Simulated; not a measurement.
The cell comes from COD entry 1522417, which wasn't checked; take it as a given geometry.

An input for VPt₃ and the output that it gave: DFT, PBE, PAW with the program's default frozen-core files, scalar-relativistic.

```yaml
crystal:
  lattice:
    - [3.87, 0.0, 0.0]
    - [0.0, 3.87, 0.0]
    - [0.0, 0.0, 3.87]
  atoms:
    - { symbol: V, position: [0.0, 0.0, 0.0], spin: 1.5 }
    - { symbol: Pt, position: [0.0, 0.5, 0.5] }
    - { symbol: Pt, position: [0.5, 0.0, 0.5] }
    - { symbol: Pt, position: [0.5, 0.5, 0.0] }
magnetization:
  spin_polarized: true
kpoints:
  mp_grid: { grid: [10, 10, 10] }
  band_path:
    path:
      - [0.0, 0.0, 0.0]
      - [0.0, 0.5, 0.0]
      - [0.5, 0.5, 0.0]
      - [0.0, 0.0, 0.0]
      - [0.5, 0.5, 0.5]
      - [0.0, 0.5, 0.0]
      - [0.5, 0.5, 0.5]
      - [0.5, 0.5, 0.0]
    npoints: 8
scf:
  occupations: { method: fermi_dirac, width: 0.05 }
hamiltonian:
  xc: pbe
  pseudopotentials: { kind: paw }
output:
  forces: true
  stress: true
  eigenvalues: true
  efg: { contact_densities: true }
  populations: true
  bader: true
  dos: { projected: true, de: 0.2, e_range: [-14, 8] }
```

Output:

```
Pt: output.efg is read without spin–orbit coupling, which moves field gradients at and beside such atoms by some per cent and up to a factor of two; PAW files take it under magnetization.noncollinear and magnetization.spin_orbit
Engine: dft
Pseudopotentials: kind: paw
Pseudopotential: V, paw, valence charge 13, recommended cutoff 420 eV (normal)
Pseudopotential: Pt, paw, valence charge 18, recommended cutoff 420 eV (normal)
Functional definition: PBE
  parameter kappa = 0.804
  parameter beta = 0.06672455060314922
  exchange = pbe_x(kappa = kappa, mu = beta*pi^2/3)
  correlation = pbe_c(beta = beta)
Crystal: 4 atoms, lattice volume = 57.961 Å³
Basis set: ecut = 420 eV, 1141 PW (Γ), exchange–correlation on 54×54×54 points (8 copies of the dense FFT grid, shifted against one another)
Bands: 42, of which v1, the nominal top of the filled ones, is band 34 counted from 1 (33 counted from 0)
Symmetry: 48 space group operations
Space group: Pm-3m (ITA 221), of the structure as read, at distance tolerance 3.9e-5 Å
Magnetic group: BNS 221.92 (UNI 1594), of the structure as read, at distance tolerance 3.9e-5 Å
k-points: 56 of 1000
Non-local potential: V, projectors of the file, l = 0: 3, l = 1: 2, l = 2: 3, l = 3: 1
Non-local potential: Pt, projectors of the file, l = 0: 3, l = 1: 2, l = 2: 2, l = 3: 1
PAW form: soft (Blöchl's): semilocal exchange-correlation on the pseudo side does not see the compensation charge
PAW one-centre angular grid: V, 590 points (default); XC on 64 Gauss nodes
PAW one-centre angular grid: Pt, 590 points (default); XC on 64 Gauss nodes
Initial density: superposition of atomic densities (chi_scale 0.1, normalization cell, long waves kept (reshape's long-wave potential 0.00 eV rms))
Starting moments: Σ|m| = 1.5 μB on 1 of 4 sites
Initial wavefunctions: pseudopotential atomic-orbital guess
Functional: x = pbe(κ = 0.804, μ = 0.2195149727645171), c = pbe(β = 0.06672455060314922)
SCF iter   1: F=—  HF=-40485.810844 eV  |F-HF|=—  |Δ(HF+E_count)|=         —  Δρ=9.05e-2 (↑9.05e-2 ↓7.38e-2)  dr2=2.26e1  dr2_m=2.29e-1  M=1.799 μB ∫|m|=2.053 μB  β_m=0.30  ethr=3.10e-3  ⟨swp⟩=5.5  Hψ=14872  notcnv=0  defer=10
Mixer restart at iter 1: flushing history
preconditioner: auto → Kerker (q_TF=auto, 2.795 Å⁻¹)  [metal: Δε(μ)=0.011 eV  Ē_g=7.290 eV  σ=0.050 eV  W_gap=0.05  n_scr=18 (ndim 8)  ℏωp=28.9 eV  f_vac=0.000  D(μ)=3.48/eV (n_scr^D=32)]
spin=Collinear: Kerker preconditioning applied to the charge; magnetization (m = ρ↑ − ρ↓) channel mixes plain (no charge-response kernel on spin).
SCF iter   2: F=—  HF=-40484.476270 eV  |F-HF|=—  |Δ(HF+E_count)|=    1.33e0  Δρ=4.99e-2 (↑4.99e-2 ↓4.29e-2)  dr2=7.92e0  dr2_m=3.70e-2  M=1.627 μB ∫|m|=1.950 μB  β_m=0.48  ethr=3.10e-3  ⟨swp⟩=2.0  Hψ=8058  notcnv=0  defer=106
SCF iter   3: F=—  HF=-40483.116152 eV  |F-HF|=—  |Δ(HF+E_count)|=    1.36e0  Δρ=1.36e-2 (↑1.36e-2 ↓9.60e-3)  dr2=2.13e-1  dr2_m=1.68e-2  M=1.334 μB ∫|m|=1.801 μB  β_m=0.70  ethr=3.10e-3  ⟨swp⟩=2.8  Hψ=8087  notcnv=0  defer=107
SCF iter   4: F=—  HF=-40483.168069 eV  |F-HF|=—  |Δ(HF+E_count)|=   5.19e-2  Δρ=8.53e-3 (↑8.53e-3 ↓3.58e-3)  dr2=7.22e-2  dr2_m=5.23e-3  M=1.239 μB ∫|m|=1.733 μB  β_m=0.72  ethr=3.17e-4  ⟨swp⟩=2.1  Hψ=8673  notcnv=0  defer=122
SCF iter   5: F=—  HF=-40483.181703 eV  |F-HF|=—  |Δ(HF+E_count)|=   1.36e-2  Δρ=1.73e-3 (↑1.29e-3 ↓1.73e-3)  dr2=4.99e-3  dr2_m=2.63e-4  M=1.250 μB ∫|m|=1.762 μB  β_m=0.86  ethr=1.08e-4  ⟨swp⟩=2.2  Hψ=7916  notcnv=0  defer=122
SCF iter   6: F=—  HF=-40483.180786 eV  |F-HF|=—  |Δ(HF+E_count)|=   9.18e-4  Δρ=1.20e-3 (↑1.20e-3 ↓4.00e-4)  dr2=1.32e-3  dr2_m=1.77e-4  M=1.259 μB ∫|m|=1.792 μB  β_m=0.93  ethr=7.46e-6  ⟨swp⟩=2.0  Hψ=9083  notcnv=0  defer=119
SCF iter   7: F=—  HF=-40483.180827 eV  |F-HF|=—  |Δ(HF+E_count)|=   4.10e-5  Δρ=4.05e-4 (↑4.05e-4 ↓1.44e-4)  dr2=2.68e-4  dr2_m=1.35e-5  M=1.255 μB ∫|m|=1.794 μB  β_m=0.97  ethr=1.97e-6  ⟨swp⟩=1.7  Hψ=4942  notcnv=0  defer=119
SCF iter   8: F=—  HF=-40483.180796 eV  |F-HF|=—  |Δ(HF+E_count)|=   3.07e-5  Δρ=2.23e-4 (↑2.23e-4 ↓5.85e-5)  dr2=4.69e-5  dr2_m=5.93e-6  M=1.251 μB ∫|m|=1.791 μB  β_m=0.98  ethr=3.99e-7  ⟨swp⟩=2.2  Hψ=6752  notcnv=0  defer=119
SCF iter   9: F=—  HF=-40483.180797 eV  |F-HF|=—  |Δ(HF+E_count)|=   1.16e-6  Δρ=3.56e-5 (↑3.56e-5 ↓1.82e-5)  dr2=1.61e-6  dr2_m=8.65e-8  M=1.252 μB ∫|m|=1.792 μB  β_m=0.99  ethr=7.00e-8  ⟨swp⟩=1.8  Hψ=5007  notcnv=0  defer=119
SCF iter  10: F=—  HF=-40483.180797 eV  |F-HF|=—  |Δ(HF+E_count)|=   9.90e-9  Δρ=5.14e-6 (↑5.14e-6 ↓2.96e-6)  dr2=5.00e-8  dr2_m=1.38e-9  M=1.252 μB ∫|m|=1.793 μB  β_m=1.00  ethr=2.40e-9  ⟨swp⟩=2.2  Hψ=6670  notcnv=0  defer=119
SCF iter  11: F=-40483.180797 eV  HF=-40483.180797 eV  |F-HF|=4.07e-10  |Δ(HF+E_count)|=   8.51e-9  Δρ=8.73e-7 (↑8.73e-7 ↓5.76e-7)  dr2=9.77e-10  dr2_m=6.72e-11  M=1.252 μB ∫|m|=1.793 μB  ethr=7.46e-11  ⟨swp⟩=6.1  Hψ=16452  notcnv=0
SCF 1 converged in 11 iterations: F = -40483.180797 eV  dr2 = 9.77e-10
  greatest PAW one-centre occupation: 1.000 electrons in one spin orbital (limit 2), on the Pt atom at site 3 (counted from 0), in its partial waves of l = 0
NSCF: frozen V_eff on 57 k-points
SCF converged after 11 iterations
Magnetization: 1.2517 μB (34.1258 up, 32.8742 down)
Absolute magnetization: 1.7930 μB (∫|ρ↑−ρ↓|, with the PAW one-centre terms)
Spin contamination: 0.1486 ħ² per cell (⟨S²⟩ above its minimum at these occupations)
Per-site moments (μB) at R_I (Å): [(1.3864785220484415, 1.1288075878166748), (-0.08106327030886863, 1.1288075878166748), (-0.08106327030886759, 1.1288075878166748), (-0.08106327030886858, 1.1288075878166748)]
Free energy (F): -40483.180797 eV
Harris-Foulkes:  -40483.180797 eV  (|F-HF|=4.07e-10)
Internal energy: -40483.145742 eV  (E = F + TS)
E sigma→0 (E₀):  -40483.163269 eV
Entropy (-TS):   -0.035055 eV (-8.764 meV/atom)
Fermi energy:    22.674017 eV
--- Per-component energies (eV) ---
  E_band       = -528.539674
  E_kinetic    = 2252.543686
  E_local      = -5293.638752  (includes V_loc(G=0)·N_el)
  E_nonlocal   = 551.086605
  E_hartree    = 2051.373627
  E_xc         = -918.959789
  E_vxc        = -1078.154227  (∫ρ·V_xc dr)
  E_paw        = -29474.369036  (= ΣΔE_a)
  E_vpaw       = -1063.124679  (= ΣTr[D̂ρ^β])
  E_aug_tail   = 0.000789  (compensation charges beyond the density's cutoff)
  E_ewald      = -9651.182873
  E_smearing   = -0.035055  (= −TS)
  E_closure    = 0.000000  (closes the sum)
  Σ components = -40483.180797   (vs F -40483.180797, Δ=0.00e0)
--- Forces (eV/Å), atoms counted from 1 ---
  atom   1  V      0.00000000     0.00000000    -0.00000000
  atom   2  Pt     0.00000000    -0.00000000    -0.00000000
  atom   3  Pt     0.00000000    -0.00000000    -0.00000000
  atom   4  Pt     0.00000000    -0.00000000     0.00000000
  max |Σ_I F_I| component: 7.42e-29 eV/Å
--- Stress (GPa, compression-positive) ---
        9.961464      -0.000000       0.000000
       -0.000000       9.961464       0.000000
        0.000000       0.000000       9.961464
  P = ⅓ Tr σ = 9.9615 GPa (99.615 kbar)
--- PAW observables at the nuclei: V_zz in 10²¹ V/m², potentials from the cell's mean, atoms counted from 1 ---
  atom   1  V  V_zz =    +0.000000   η = 0.0000   by run symmetry: forbidden
            electrostatic potential = -2706.615153 V   contact ρ = 66004.490230 e/Å³   contact ρ_s (e/Å³): all electrons -0.887368, valence +1.436965
  atom   2  Pt V_zz =    -4.632610   η = 0.0000   by run symmetry: allowed
            electrostatic potential = -16127.050809 V   contact ρ = 12084559.578228 e/Å³   contact ρ_s (e/Å³): all electrons -3.274161, valence -3.564065
  atom   3  Pt V_zz =    -4.632610   η = 0.0000   by run symmetry: allowed
            electrostatic potential = -16127.050809 V   contact ρ = 12084559.578228 e/Å³   contact ρ_s (e/Å³): all electrons -3.274161, valence -3.564065
  atom   4  Pt V_zz =    -4.632610   η = 0.0000   by run symmetry: allowed
            electrostatic potential = -16127.050809 V   contact ρ = 12084559.578228 e/Å³   contact ρ_s (e/Å³): all electrons -3.274161, valence -3.564065
--- Band table (eV; the first three rows and the last of 112) ---
  k-point 0 ↑: bands = ["-76.2246", "-76.1842", "-76.1842", "-42.7253", "-30.6179", "-30.6179", "-30.6179", "-30.3890", "-30.3890", "-30.3890", "-30.2496", "-30.2496", "-30.2496", "-16.5528", "-16.5528", "-16.5528", "12.4751", "15.2332", "15.7570", "15.7570", "16.0190", "16.0190", "16.0190", "19.2070", "19.2070", "19.2070", "21.1711", "21.1711", "22.4712", "23.0210", "23.0210", "23.0210", "23.4192", "23.4192", "24.0653", "24.0653", "24.0653", "24.3818", "24.3818", "24.3818", "31.3572", "31.3572"]
  k-point 1 ↑: bands = ["-76.2237", "-76.1851", "-76.1842", "-42.7253", "-30.6127", "-30.6127", "-30.6093", "-30.3904", "-30.3904", "-30.3893", "-30.2590", "-30.2535", "-30.2535", "-16.5545", "-16.5532", "-16.5532", "12.6099", "15.3205", "15.8037", "15.8690", "16.0684", "16.1019", "16.1019", "19.1236", "19.2511", "19.2511", "21.0558", "21.1947", "22.3446", "22.3574", "22.3574", "23.0213", "23.2603", "23.3587", "23.6370", "23.6370", "23.8147", "24.0645", "25.3966", "25.3966", "31.1955", "31.7447"]
  k-point 2 ↑: bands = ["-76.2212", "-76.1876", "-76.1842", "-42.7254", "-30.5984", "-30.5984", "-30.5842", "-30.3949", "-30.3949", "-30.3904", "-30.2862", "-30.2635", "-30.2635", "-16.5589", "-16.5541", "-16.5541", "13.0030", "15.5639", "15.9259", "16.1917", "16.2108", "16.3484", "16.3484", "18.8941", "19.3630", "19.3630", "20.7265", "21.2530", "21.2862", "21.2862", "21.9678", "22.2928", "23.0223", "23.1557", "23.1918", "23.1918", "23.2105", "24.0625", "26.7539", "26.7539", "30.8104", "31.9337"]
  k-point 55 ↓: bands = ["-76.2404", "-76.2404", "-76.2404", "-41.3026", "-30.7909", "-30.6316", "-30.6316", "-30.6316", "-30.3228", "-30.3228", "-30.3154", "-30.3154", "-30.3154", "-15.1541", "-15.1541", "-15.1541", "15.3359", "15.3359", "15.3359", "15.7013", "18.3114", "18.3114", "18.3114", "19.2411", "19.2411", "19.2411", "19.9577", "19.9577", "21.8774", "22.2034", "22.2034", "22.2034", "22.4754", "22.4754", "22.4754", "24.2119", "24.2119", "24.2119", "24.7241", "24.7241", "28.6198", "28.6198"]
--- Löwdin populations: 4 sites ---
  site symbol       q [e]    m [muB]
     0      V     12.6853     1.5483
     1     Pt     17.8902    -0.0987
     2     Pt     17.8902    -0.0987
     3     Pt     17.8902    -0.0987
  spilling = 0.009612 (of n_electrons = 67.000000)
--- Bader charges: 4 sites ---
  site symbol  charge [e]  shift [e]    m [muB]
     0      V      1.3225     0.0051     1.4158
     1     Pt     -0.4408     0.0017    -0.0547
     2     Pt     -0.4408     0.0017    -0.0547
     3     Pt     -0.4408     0.0017    -0.0547
  estimated error of the sums over rays = 3.5e-4 e
```

Other magnetic orders may lie lower; this is the state that the run reached.

Cost: the run behind this (4 atoms in its input) needed 37 s (wall time) on one thread (processor not recorded). The program was a development build.
